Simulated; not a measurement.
**NbSiAs: strain energy, fitted**

NbSiAs, P4/nmm, a = 3.476 Å, c = 7.872 Å. The structure is a COD entry; whether it is the stable form wasn't checked. The program: PBEsol, PAW, 420 eV, Γ-centred 10×10×6 mesh on 6 atoms, Gaussian smearing 0.10 eV; no spin polarisation. Series: equal strain along all axes, cell held, atoms relaxed; x is the strain in per cent. y is the free energy over the unstrained cell, V0 = 15.851 Å³/atom.

| x (%) | y (meV/atom) |
| --- | --- |
| -6.0 | 328.56 |
| -4.0 | 136.17 |
| -2.0 | 31.74 |
| 0.0 | 0.00 |
| 2.0 | 27.63 |
| 4.0 | 102.79 |
| 6.0 | ? |

**Question.** Fit y = c2 x² + c3 x³ to the other rows, turn c2 into a modulus, and predict the missing energy.

**Answer.** Least squares on the rows shown. y = 7.4906 x² − 0.27086 x³. In eV per unit strain² c2 is 74.91; the stiffness is B for this strain (E = 9/2 B V0 ε², shape held): 2 × 74.91 × 160.2 / (9 × 15.851) = 168 GPa. At x = 6.0 the fit asked for gives 211.16 meV/atom. The run gave 214.49 meV/atom, so the fit is 3.33 meV/atom too low, 1 % of the span of the series, against an rms of 0.54 meV/atom on the fitted rows. The row lies outside the fitted range. With a term in x⁴ added, a fit to the same known rows predicts 215.87 meV/atom, a smaller miss on the other side.

Cost: 7 runs of about 8.3 core-minutes in all, on Arm Neoverse V1 (shared hosts).